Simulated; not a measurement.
Computed with DFT PBE, scalar-relativistic, plane waves, PAW. All cells share a 420 eV cutoff and Γ-centred k meshes spaced at most about 0.3 Å⁻¹ (about 0.25 or finer for metals, 2π included). No spin polarisation.

All energies are static (0 K, no zero-point motion).

Two forms of TiB were relaxed alike.

1.

Space group Cmcm (No. 63). a = 3.284 Å, b = 8.488 Å, c = 3.054 Å, α = 90.00°, β = 90.00°, γ = 90.00°
```
atom  site  symmetry       x       y       z
  Ti    4c       m2m  0.0000  0.1438  0.2500
   B    4c       m2m  0.0000  0.4418  0.2500
```

2.

Space group P6/mmm (No. 191). a = 3.005 Å, b = 3.005 Å, c = 5.892 Å, α = 90.00°, β = 90.00°, γ = 120.00°
| atom | site | symmetry | x | y | z |
| --- | --- | --- | --- | --- | --- |
| Ti | 2e | 6mm | 0.0000 | 0.0000 | 0.7627 |
| B | 2d | -6m2 | 0.3333 | 0.6667 | 0.5000 |

**Question.** Which is lower in energy, and by how much?

**Answer.** Cell 1 is lower, by 149 meV/atom. Cell 1 has the CrB type, space group Cmcm (No. 63), 10.6 Å³/atom and no gap on its mesh; cell 2 has space group P6/mmm (No. 191), 11.5 Å³/atom and no gap. Counting B atoms around Ti (those within 1.25 times the shortest such distance or 1.15 times the sum of covalent radii, 1.27 where that leaves under three), cell 1 has Ti 7 and cell 2 has Ti 6. Cell 1 holds B–B chains (shortest 1.82 Å); cell 2 holds B–B nets (shortest 1.73 Å). The denser one is the lower, and pressure would at first widen the difference. In cell 1, Ti has 6 B at 2.36–2.37 Å, 1 B at 2.53 Å and 6 Ti at 2.88 Å; B has 2 B at 1.82 Å, 6 Ti at 2.36–2.37 Å and 1 Ti at 2.53 Å. In cell 2, Ti is surrounded by 6 B at 2.32 Å and 1 Ti at 2.80 Å; B has 3 B at 1.73 Å and 6 Ti at 2.32 Å. Both come from invented guesses. The lowest form computed isn't among them: it has the FeB type, space group Pnma (No. 62), 10.7 Å³/atom, is reached from a cell as deposited in COD and lies 5 meV/atom below the best shown.

Cells relaxed within their symmetry can be saddle points. Some structure types and database cells were kept out of the candidates from the start, so a known form may be missing.
